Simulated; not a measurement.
HfSiSe under pressure: fit and missing row

HfSiSe, P4/nmm, a = 3.573 Å, c = 8.274 Å. The structure is a COD entry; whether it is the stable form wasn't checked. The program: PBEsol, PAW, 420 eV, Γ-centred 10×10×4 mesh on 6 atoms, Gaussian smearing 0.10 eV; no spin polarisation. Cell and atoms are relaxed at each pressure, and no other structure is tried, so the rows at high pressure may lie past a change of phase.

```
V (Å³/atom) P (GPa)
     12.509    90.00
     13.896    50.01
     15.236    25.00
     16.237    12.03
     17.074     4.00
     17.459     1.01
     17.602     0.01
          ?    -1.01
```

Take V0 = 17.602 Å³/atom, count pressures from its P0 = 0.01 GPa, fit the third-order Birch–Murnaghan form to the other rows, and predict the missing volume.

With the Eulerian strain f = ½[(V0/V)^(2/3) − 1] and y = (P − P0)/[3f(1 + 2f)^(5/2)], the form is the line y = B0 + 1.5 B0 (B0′ − 4) f. Rows (f, y): 0.12786, 132.8; 0.08535, 131.7; 0.05051, 129.7; 0.02764, 126.7; 0.01026, 123.2; 0.00273, 120.4. Means f = 0.05072, y = 127.42; Σ(Δf)² = 0.01162, ΣΔfΔy = 1.087; the slope is their ratio. y = 122.7 + 93.52 f GPa, so B0 = 122.7 GPa and B0′ = 4 + 2 × (93.52)/(3 × 122.7) = 4.51. P = -1.01 GPa is met at f = -0.00282 (y = 122.44), so V = V0 (1 + 2f)^(−3/2) = 17.752 Å³/atom. The run gave 17.758 Å³/atom, so the fit is 0.006 Å³/atom too low, within the rms miss on the fitted rows (0.020 Å³/atom). With a term in f² added B0′ becomes 5.28, so this figure hangs on the form.

The mesh isn't the same in all rows (10×10×4, 10×10×6, 12×12×6). Spin–orbit coupling is left out, which can shift energies with elements as heavy as these.

Cost: 8 of the runs behind this (inputs of 6 atoms) needed 1.9 to 3.6 min of wall time each (median 2.2 min), on 1 to 2 threads of Arm Neoverse V1. Of these: PBEsol cell relaxation, 1.9 min on 2 threads. Launch command of the longest: `dft run input.yaml --threads 1 --pin off --max-ram 2560MiB --backend cpu --events-out ev --progress --plain --runs-dir out`. The hosts were shared with other jobs. The program was a development build.
